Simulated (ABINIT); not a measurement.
# GaAs (Pmm2) in ABINIT: a series of runs

The runs below take GaAs through single point, with r2SCAN, SCAN, revPBE, PW91, WC.

Everything below comes from runs of ABINIT 10.8.3 (patched build). Logs are shortened: lines on timing, memory, paths and dates and some standing lists are left out, and cuts for length are marked. The log counts tension as positive stress, the text compression.

**1. Starting point**

The structure is orthorhombic, space group Pmm2 (No. 25). Conventional cell: a = 2.675 Å, b = 5.269 Å, c = 2.822 Å, α = 90.00°, β = 90.00°, γ = 90.00°. Around As (site symmetry mm2) lie 4 As at 2.68 to 2.82 Å and 2 Ga at 2.82 Å. Ga (site symmetry mm2) is surrounded by 4 Ga at 2.68 to 2.82 Å and 2 As at 2.82 Å.

Measurements of this composition are mostly on another form, of space group No. 216.

**2. Single point, r2SCAN**

Contents of run.abi:

```
pp_dirpath "./"
pseudos "As.GGA_PBE-JTH.xml, Ga.GGA_PBE-JTH.xml"

acell 5.0551364361 9.9578702397 5.3329960963
rprim
     1.0000000000     0.0000000000     0.0000000000
     0.0000000000     1.0000000000     0.0000000000
     0.0000000000     0.0000000000     1.0000000000
ntypat 2
znucl 33 31
natom 2
typat 1 2
xred
     0.0000000000     0.0000000000     0.0006130000
     0.0000000000     0.5000000000     0.6493870000
chkprim 0
chksymtnons 0
tolsym 1.0e-6

ecut 544.227725 eV
pawecutdg 40.0

kptopt 1
ngkpt 10 5 9
nshiftk 1
shiftk 0.0 0.0 0.0

ixc -497498
usekden 1
pawxcdev 0

nband 18
occopt 3
tsmear 0.05 eV

nstep 100
tolvrs 1.0e-7

iomode 3
prtwf 0
prtden 0
prteig 0
prtebands 0
enunit 2
```

Potentials or basis: JTH PAW PBE v2.0.

Command:

```sh
$ abinit run.abi > log 2>&1
```

run.abo:

```text
.Version 10.8.3 of ABINIT
 Symmetries : space group Pm m 2 (# 25); Bravais oP (primitive ortho.)
================================================================================
 Values of the parameters that define the memory need of the present run
     intxc =       0    ionmov =       0      iscf =      17    lmnmax =      18
     lnmax =       6     mgfft =      45  mpssoang =       3    mqgrid =    3001
     natom =       2  nloc_mem =       2    nspden =       1   nspinor =       1
    nsppol =       1      nsym =       4    n1xccc =       1    ntypat =       2
    occopt =       3   xclevel =       2
       mpw =        1162          nfft =       25920          nkpt =          90
 PAW method is used; the additional fine FFT grid is defined by:
   mgfftf=        60    nfftf =     57600
================================================================================
================================================================================

--------------------------------------------------------------------------------
------------- Echo of variables that govern the present computation ------------
--------------------------------------------------------------------------------
 -outvars: echo values of preprocessed input variables --------
            acell      5.0551364361E+00  9.9578702397E+00  5.3329960963E+00 Bohr
              amu      7.49215900E+01  6.97230000E+01
          chkprim           0
      chksymtnons           0
             ecut      2.00000000E+01 Hartree
           enunit           2
                       outvar_i_n : Printing only first  50 k-points.
              ixc     -497498
                       outvar_i_n : Printing only first  50 k-points.
         kptrlatt       10    0    0      0    5    0      0    0    9
          kptrlen      4.79969649E+01
            natom           2
            nband          18
            ngfft          24      45      24
          ngfftdg          30      60      32
             nkpt          90
            nstep         100
             nsym           4
           ntypat           2
                       prtocc : prtvol=0, do not print more k-points.
           occopt           3
        pawecutdg      4.00000000E+01 Hartree
         pawxcdev           0
           prtden           0
        prtebands           0
           prteig           0
          prtkden           1
            prtwf           0
          spgroup          25
           tolsym      1.00000000E-06
           tolvrs      1.00000000E-07
           tsmear      1.83746611E-03 Hartree
            typat      1  2
          usekden           1
           useylm           1
                       outvars : Printing only first  50 k-points.
           xangst      0.0000000000E+00  0.0000000000E+00  1.7299472988E-03
                       0.0000000000E+00  2.6347389982E+00  1.8326350515E+00
            xcart      0.0000000000E+00  0.0000000000E+00  3.2691266070E-03
                       0.0000000000E+00  4.9789351199E+00  3.4631783360E+00
             xred      0.0000000000E+00  0.0000000000E+00  6.1300000000E-04
                       0.0000000000E+00  5.0000000000E-01  6.4938700000E-01
            znucl       33.00000   31.00000

================================================================================

 chkinp: Checking input parameters for consistency.

================================================================================
== DATASET  1 ==================================================================

--- !DatasetInfo
iteration_state: {dtset: 1, }
dimensions: {natom: 2, nkpt: 90, mband: 18, nsppol: 1, nspinor: 1, nspden: 1, mpw: 1162, }
cutoff_energies: {ecut:  20.0, pawecutdg:  40.0, }
electrons: {nelect:   2.80000000E+01, charge:   0.00000000E+00, occopt:   3.00000000E+00, tsmear:   1.83746611E-03, }
meta: {optdriver: 0, ionmov: 0, optcell: 0, iscf: 17, paral_kgb: 0, }
...

 Real(R)+Recip(G) space primitive vectors, cartesian coordinates (Bohr,Bohr^-1):
 R(1)=  5.0551364  0.0000000  0.0000000  G(1)=  0.1978186  0.0000000  0.0000000
 R(2)=  0.0000000  9.9578702  0.0000000  G(2)=  0.0000000  0.1004231  0.0000000
 R(3)=  0.0000000  0.0000000  5.3329961  G(3)=  0.0000000  0.0000000  0.1875119
 Unit cell volume ucvol=  2.6845445E+02 bohr^3
 Angles (23,13,12)=  9.00000000E+01  9.00000000E+01  9.00000000E+01 degrees

 Coarse grid specifications (used for wave-functions):

 getcut: wavevector=  0.0000  0.0000  0.0000  ngfft=  24  45  24
         ecut(hartree)=     20.000   => boxcut(ratio)=   2.19486

 Fine grid specifications (used for densities):

 getcut: wavevector=  0.0000  0.0000  0.0000  ngfft=  30  60  32
         ecut(hartree)=     40.000   => boxcut(ratio)=   2.08446

--- Pseudopotential description ------------------------------------------------
- pspini: atom type   1  psp file is ./As.GGA_PBE-JTH.xml
 Pseudopotential format is: paw10
 basis_size (lnmax)=  6 (lmn_size= 18), orbitals=   0   0   1   1   2   2
 Spheres core radius: rc_sph= 2.10391912
 Shapefunction is BESSEL type: shapef(r,l)=aa(1,l)*jl(q(1,l)*r)+aa(2,l)*jl(q(2,l)*r)
 Radius for shape functions =  1.70360438
 Compensation charge density is not taken into account in XC energy/potential

- pspini: atom type   2  psp file is ./Ga.GGA_PBE-JTH.xml
 Pseudopotential format is: paw10
 basis_size (lnmax)=  6 (lmn_size= 18), orbitals=   0   0   1   1   2   2
 Spheres core radius: rc_sph= 2.10359248
 Shapefunction is BESSEL type: shapef(r,l)=aa(1,l)*jl(q(1,l)*r)+aa(2,l)*jl(q(2,l)*r)
 Radius for shape functions =  1.80829011
 Compensation charge density is not taken into account in XC energy/potential

   1.31748582E+03                                ecore*ucvol(ha*bohr**3)
--------------------------------------------------------------------------------

================================================================================

--- !BeginCycle
iteration_state: {dtset: 1, }
solver: {iscf: 17, nstep: 100, nline: 4, wfoptalg: 10, }
tolerances: {tolvrs: 1.00E-07, }
...

     iter   Etot(hartree)      deltaE(h)  residm     nres2
 ETOT  1  -177.38258649296    -1.774E+02 7.635E+01 1.431E+00
 ETOT  2  -178.55316368207    -1.171E+00 2.974E-02 6.496E-01
 ETOT  3  -178.55604203809    -2.878E-03 1.177E-02 1.525E-01
 ETOT  4  -178.55576274301     2.793E-04 3.195E-03 5.822E-03
 ETOT  5  -178.55580506018    -4.232E-05 4.177E-04 1.276E-03
 ETOT  6  -178.55580595581    -8.956E-07 3.803E-04 4.009E-05
 ETOT  7  -178.55580573262     2.232E-07 1.418E-04 5.538E-06
 ETOT  8  -178.55580580505    -7.243E-08 1.160E-04 1.418E-06
 ETOT  9  -178.55580580583    -7.759E-10 3.691E-05 1.339E-07
 ETOT 10  -178.55580580505     7.806E-10 2.915E-05 6.332E-09

 At SCF step   10       nres2   =  6.33E-09 < tolvrs=  1.00E-07 =>converged.

Result for kinetic energy density :

--------------------------------------------------------------------------------
 Total kinetic energy density [Ha/Bohr^3]
)     Maximum=    3.1702E-01  at reduced coord.    0.8667    0.5000    0.6250
)     Minimum=    3.8891E-03  at reduced coord.    0.5000    0.3167    0.2188
   Integrated=    8.6945E+00
--------------------------------------------------------------------------------

 Cartesian components of stress tensor (hartree/bohr^3)
  sigma(1 1)=  1.54651115E-04  sigma(3 2)=  0.00000000E+00
  sigma(2 2)=  3.57840455E-05  sigma(3 1)=  0.00000000E+00
  sigma(3 3)=  4.28885700E-05  sigma(2 1)=  0.00000000E+00

--- !ResultsGS
iteration_state: {dtset: 1, }
comment   : Summary of ground state results
lattice_vectors:
- [  5.0551364,   0.0000000,   0.0000000, ]
- [  0.0000000,   9.9578702,   0.0000000, ]
- [  0.0000000,   0.0000000,   5.3329961, ]
lattice_lengths: [   5.05514,    9.95787,    5.33300, ]
lattice_angles: [ 90.000,  90.000,  90.000, ] # degrees, (23, 13, 12)
lattice_volume:   2.6845445E+02
convergence: {deltae:  7.806E-10, res2:  6.332E-09, residm:  2.915E-05, diffor: null, }
etotal    :  -1.78555806E+02
entropy   :   0.00000000E+00
fermie    :   2.11217603E-01
cartesian_stress_tensor: # hartree/bohr^3
- [  1.54651115E-04,   0.00000000E+00,   0.00000000E+00, ]
- [  0.00000000E+00,   3.57840455E-05,   0.00000000E+00, ]
- [  0.00000000E+00,   0.00000000E+00,   4.28885700E-05, ]
pressure_GPa:  -2.2882E+00
xred      :
- [  0.0000E+00,   0.0000E+00,   6.1300E-04, As]
- [  0.0000E+00,   5.0000E-01,   6.4939E-01, Ga]
cartesian_forces: # hartree/bohr
- [ -0.00000000E+00,  -0.00000000E+00,  -2.67431910E-03, ]
- [ -0.00000000E+00,  -0.00000000E+00,   2.67431910E-03, ]
force_length_stats: {min:   2.67431910E-03, max:   2.67431910E-03, mean:   2.67431910E-03, }
...

 Integrated electronic density in atomic spheres:
 ------------------------------------------------
 Atom  Sphere_radius  Integrated_density
    1        2.10392         12.54837333
    2        2.10359         10.98409090

================================================================================

 ----iterations are completed or convergence reached----

 Mean square residual over all n,k,spin=   26.434E-09; max=  29.147E-06
 reduced coordinates (array xred) for    2 atoms
       0.000000000000      0.000000000000      0.000613000000
       0.000000000000      0.500000000000      0.649387000000
 rms dE/dt=  8.2357E-03; max dE/dt=  1.3994E-02; dE/dt below (all hartree)
    1       0.000000000000      0.000000000000      0.013993596246
    2       0.000000000000      0.000000000000     -0.014530670388

 cartesian coordinates (angstrom) at end:
    1      0.00000000000000     0.00000000000000     0.00172994729882
    2      0.00000000000000     2.63473899820178     1.83263505145452

 cartesian forces (hartree/bohr) at end:
    1     -0.00000000000000    -0.00000000000000    -0.00267431909931
    2     -0.00000000000000    -0.00000000000000     0.00267431909931
 frms,max,avg= 1.5440189E-03 2.6743191E-03   0.000E+00  0.000E+00  5.035E-05 h/b

 cartesian forces (eV/Angstrom) at end:
    1     -0.00000000000000    -0.00000000000000    -0.13751901727128
    2     -0.00000000000000    -0.00000000000000     0.13751901727128
 frms,max,avg= 7.9396642E-02 1.3751902E-01   0.000E+00  0.000E+00  2.589E-03 e/A
 length scales=  5.055136436100  9.957870239700  5.332996096300 bohr
              =  2.675062998175  5.269477996404  2.822099998082 angstroms
 Fermi (or HOMO) energy (hartree) =   0.21122   Average Vxc (hartree)=  -0.38783
 Eigenvalues (hartree) for nkpt=  90  k points:
 kpt#   1, nband= 18, wtk=  0.00222, kpt=  0.0000  0.0000  0.0000 (reduced coord)
  -1.14266   -1.13902   -1.13901   -1.13825   -1.13777   -0.36211   -0.35821   -0.34835
  -0.34540   -0.34334   -0.31398   -0.08131    0.00287    0.36067    0.42948    0.48400
   0.51683    0.59802
      occupation numbers for kpt#   1
   2.00000    2.00000    2.00000    2.00000    2.00000    2.00000    2.00000    2.00000
   2.00000    2.00000    2.00000    2.00000    2.00000    0.00000    0.00000    0.00000
   0.00000    0.00000
 prteigrs : prtvol=0 or 1, do not print more k-points.

 Fermi (or HOMO) energy (eV) =   5.74752   Average Vxc (eV)= -10.55338
 Eigenvalues (   eV  ) for nkpt=  90  k points:
 kpt#   1, nband= 18, wtk=  0.00222, kpt=  0.0000  0.0000  0.0000 (reduced coord)
 -31.09334  -30.99433  -30.99392  -30.97336  -30.96029   -9.85338   -9.74735   -9.47897
  -9.39882   -9.34264   -8.54387   -2.21250    0.07806    9.81426   11.68671   13.17021
  14.06357   16.27304
 prteigrs : prtvol=0 or 1, do not print more k-points.

--- !EnergyTerms
iteration_state     : {dtset: 1, }
comment             : Components of total free energy in Hartree
kinetic             :  8.69445433881259E+00
hartree             :  5.34443755491551E+01
xc                  : -3.53798204031655E+00
Ewald energy        : -1.09408505030188E+02
psp_core            :  4.90766984733743E+00
local_psp           : -1.45055529433820E+02
PAW spherical_terms :  1.24000350409513E+01
internal            : -1.78555481728068E+02
'-kT*entropy'       : -2.95253209976293E-04
total_energy        : -1.78555776981278E+02
total_energy_eV     : -4.85875021388880E+03
...

--- !EnergyTermsDC
iteration_state     : {dtset: 1, }
comment             : '"Double-counting" decomposition of free energy'
band_energy         : -1.48503459256329E+01
Ewald energy        : -1.09408505030188E+02
psp_core            :  4.90766984733743E+00
xc_dc               : -5.22173356469844E+01
PAW spherical_terms : -6.98699379636862E+00
internal            : -1.78555510551836E+02
'-kT*entropy'       : -2.95253209976293E-04
total_energy_dc     : -1.78555805805046E+02
total_energy_dc_eV  : -4.85875099822349E+03
...

--- !EnergyTermsWithPAWCore
iteration_state     : {dtset: 1, }
comment             : 'Components of total free energy, including PAW core contributions'
Total energy        : -4.20558711836753E+03
Total energy DC     : -4.20558714719130E+03
Total energy (eV)   : -1.14439855469021E+05
Total energy DC (eV): -1.14439856253356E+05
...

 Cartesian components of stress tensor (hartree/bohr^3)
  sigma(1 1)=  1.54651115E-04  sigma(3 2)=  0.00000000E+00
  sigma(2 2)=  3.57840455E-05  sigma(3 1)=  0.00000000E+00
  sigma(3 3)=  4.28885700E-05  sigma(2 1)=  0.00000000E+00

-Cartesian components of stress tensor (GPa)         [Pressure= -2.2882E+00 GPa]
- sigma(1 1)=  4.54999290E+00  sigma(3 2)=  0.00000000E+00
- sigma(2 2)=  1.05280297E+00  sigma(3 1)=  0.00000000E+00
- sigma(3 3)=  1.26182529E+00  sigma(2 1)=  0.00000000E+00

== END DATASET(S) ==============================================================
================================================================================

 -outvars: echo values of variables after computation  --------
            acell      5.0551364361E+00  9.9578702397E+00  5.3329960963E+00 Bohr
           etotal     -1.7855580581E+02
            fcart     -0.0000000000E+00 -0.0000000000E+00 -2.6743190993E-03
                      -0.0000000000E+00 -0.0000000000E+00  2.6743190993E-03
           strten      1.5465111542E-04  3.5784045472E-05  4.2888569963E-05
                       0.0000000000E+00  0.0000000000E+00  0.0000000000E+00
           xangst      0.0000000000E+00  0.0000000000E+00  1.7299472988E-03
                       0.0000000000E+00  2.6347389982E+00  1.8326350515E+00
             xred      0.0000000000E+00  0.0000000000E+00  6.1300000000E-04
                       0.0000000000E+00  5.0000000000E-01  6.4938700000E-01
 Calculation completed.
```

Wall time 2.6 min (1 thread of Intel Xeon Platinum 8488C (Sapphire Rapids), shared host); peak memory 0.16 GiB.

Results:

- Free energy: -4858.7510 eV
- Pressure: -2.3 GPa
- Largest force: 0.138 eV/Å
- Band gap on the k mesh: none (metal or under the smearing width)
- Valence electrons inside the program's atomic spheres: As 12.55; Ga 10.98

Forces on the atoms (eV/Å):
```
As   0.000  0.000 -0.138
Ga   0.000  0.000  0.138
```

Caveat: totals of a meta-GGA on PAW files have another zero than those of a GGA; the PAW data sets were made with another functional, which shifts forces and pressure a little.

(Part 1 of 2 ends here.)
